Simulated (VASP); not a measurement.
# CdS: molecular dynamics with the cell free or held by constraints

CdS, F-43m (no. 216), 8 atoms in the cell. PBE, constrained or biased molecular dynamics; PAW potentials Cd, S (PBE set).

| Held coordinates | Spread of the volume (Å³) | Time (s) |
|---|---|---|
| none | 0.43 | 172 |
| volume held, shape free | 0.00 | 142 |
| angles held, lengths free | 0.19 | 125 |
| lengths in step, angles held | 1.24 | 127 |

Limits: each run has its own random start, so only a spread that vanishes tells of a constraint; the run is only 0.12 ps long, so its averages are rough.

## Input of the first row

INCAR:
```
ALGO = Normal
EDIFF = 1E-5
ENCUT = 380
IBRION = 0
ISIF = 3
ISMEAR = 0
ISYM = 0
LANGEVIN_GAMMA = 10 10
LANGEVIN_GAMMA_L = 10
LCHARG = False
LREAL = False
LWAVE = False
MDALGO = 3
NELMIN = 4
NSW = 60
PMASS = 1000
POTIM = 2.0
PREC = Normal
RANDOM_SEED = 126635 0 0
SIGMA = 0.05
TEBEG = 300
```

KPOINTS:
```
k-points
0
Gamma
  3 3 3
```

POSCAR:
```
CdS
1.0
    5.8330000000      0.0000000000      0.0000000000
    0.0000000000      5.8330000000      0.0000000000
    0.0000000000      0.0000000000      5.8330000000
Cd S
4 4
Direct
    0.0000000000      0.0000000000      0.0000000000
    0.0000000000      0.5000000000      0.5000000000
    0.5000000000      0.0000000000      0.5000000000
    0.5000000000      0.5000000000      0.0000000000
    0.2500000000      0.2500000000      0.2500000000
    0.2500000000      0.7500000000      0.7500000000
    0.7500000000      0.2500000000      0.7500000000
    0.7500000000      0.7500000000      0.2500000000
```

Commands:
```
cat potpaw_PBE.64/Cd/POTCAR potpaw_PBE.64/S/POTCAR > POTCAR
mpirun -np 4 vasp_std > vasp.out
```

ICONST of row 4:
```
LA 1 2 0
LA 1 3 0
LA 2 3 0
LR 1 0
LR 2 0
LR 3 0
S 1.0 0.0 0.0 0.0 0.0 0.0 0
S 0.0 1.0 0.0 0.0 0.0 0.0 0
S 0.0 0.0 1.0 0.0 0.0 0.0 0
S 0 0 0 1 -1 0 0
S 0 0 0 1 0 -1 0
```

VASP 6.6.1 took 172 s on 4 cores (Intel Xeon 6975P-C (Granite Rapids)), a shared host.
